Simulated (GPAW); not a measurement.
The system is Ti3Si.

```
Ti Si
1.0
     0.00000    3.14436    3.14436
     3.14436    0.00000    3.14436
     3.14436    3.14436    0.00000
Ti Si
3 1
Cartesian
  0.0000 0.0000 0.0000
  1.5722 1.5722 1.5722
  4.7165 4.7165 4.7165
  3.1444 3.1444 3.1444
```

The cell comes from a database or a generator and needn't be the stable form of this composition.

```yaml
Program: GPAW 26.7.0
Task: relaxation of cell and atoms
Functional: PBEsol
Potentials_or_basis: PAW data sets generated in the run's folder for this functional
Cutoff: 600 eV
Basis: pw
k_mesh: 7 × 7 × 7
Occupations: fermi-dirac, width 0.05 eV
Spin: no spin polarisation
```

At the start: pressure -5.1 GPa; volume 15.54 Å³/atom.

Question: Where does the relaxation end?

Answer: Over 3 steps the energy falls by 7.0 meV/atom and the volume is 14.94 Å³/atom (-3.9 %); space group Fm-3m (No. 225, to 0.05 Å).

Step by step:
```
step  energy change (eV)  largest force (eV/Å)  pressure (GPa)  volume (Å³)
   1              0.0000                0.0000           -5.12        62.18
   2             -0.0088                0.0000           -4.45        61.85
   3             -0.0279                0.0000            0.19        59.77
```

Final structure:
```cif
data_structure
_symmetry_space_group_name_H-M 'P 1'
_symmetry_Int_Tables_number 1
_cell_length_a 4.3886
_cell_length_b 4.3886
_cell_length_c 4.3886
_cell_angle_alpha 60.000
_cell_angle_beta 60.000
_cell_angle_gamma 60.000
_cell_volume 59.77
loop_
_atom_site_label
_atom_site_type_symbol
_atom_site_fract_x
_atom_site_fract_y
_atom_site_fract_z
_atom_site_occupancy
Ti1 Ti 0.00000 0.00000 0.00000 1
Ti2 Ti 0.25000 0.25000 0.25000 1
Ti3 Ti 0.75000 0.75000 0.75000 1
Si1 Si 0.50000 0.50000 0.50000 1
```

Caveat: the real-space grid changes only in steps as the cell moves.

Run time: the PBEsol cell relaxation behind this (4 atoms in its input) needed 3.1 min of wall time on one thread of Arm Neoverse N1. The host was shared with other jobs.
